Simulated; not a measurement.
YSe: frozen-core PAW against all-electron methods

```
Y Se
1.0
     0.00000    2.87500    2.87500
     2.87500    0.00000    2.87500
     2.87500    2.87500    0.00000
Y Se
1 1
Cartesian
  0.0000 0.0000 0.0000
  2.8750 2.8750 2.9950
```

Atoms are numbered in the order listed.

Conventional cell: a = 4.066 Å, b = 4.066 Å, c = 5.750 Å, α = 90.00°, β = 90.00°, γ = 90.00°. Around Y (atom 1) lie 6 Se at 2.76 to 2.99 Å. Se (atom 2) has 6 Y at 2.76 to 2.99 Å as nearest neighbours.

The geometry is COD entry 1527462, unchecked; take it as a test cell. The listed cell was then made from it by scaling, straining or moving an atom.

Spin polarisation is left out, and whether a magnetic state lies lower isn't shown here.

Methods: DFT, PBE, PAW with the program's default frozen-core files, scalar-relativistic; DFT, PBE, all-electron LAPW, scalar-relativistic.

For PAW: a Γ-centred 8×8×8 k mesh, Fermi–Dirac smearing of 0.01 eV, cutoff 420 eV, no spin polarisation. LAPW targets a basis error of 0.25 meV/atom. The runs share mesh, smearing and spin set-up. Plane-wave (PAW) pressures include the program's estimate of the Pulay term.

Stress and pressure are positive in compression.

The change that made this cell: atom 2 (Se) moved by (0.0000, 0.0000, 0.1200) Å.

PAW results:

| quantity | PAW |
| --- | --- |
| pressure (GPa) | 1.42 |
| stress xx (GPa) | 0.92 |
| stress zz (GPa) | 2.42 |
| force on Y1, z (eV/Å) | 0.791 |
| force on Se2, z (eV/Å) | -0.791 |

(1) What does all-electron LAPW give for the same quantities?

Results:

(1) 
```
              quantity    LAPW
        pressure (GPa)    1.42
       stress xx (GPa)    0.92
       stress zz (GPa)    2.42
 force on Y1, z (eV/Å)   0.791
force on Se2, z (eV/Å)  -0.791
```

Cost: of two timed runs behind this (inputs of 2 atoms), the shorter took 3.2 s of wall time and the longer 16 s, on one thread (processor not recorded). The program was a development build.
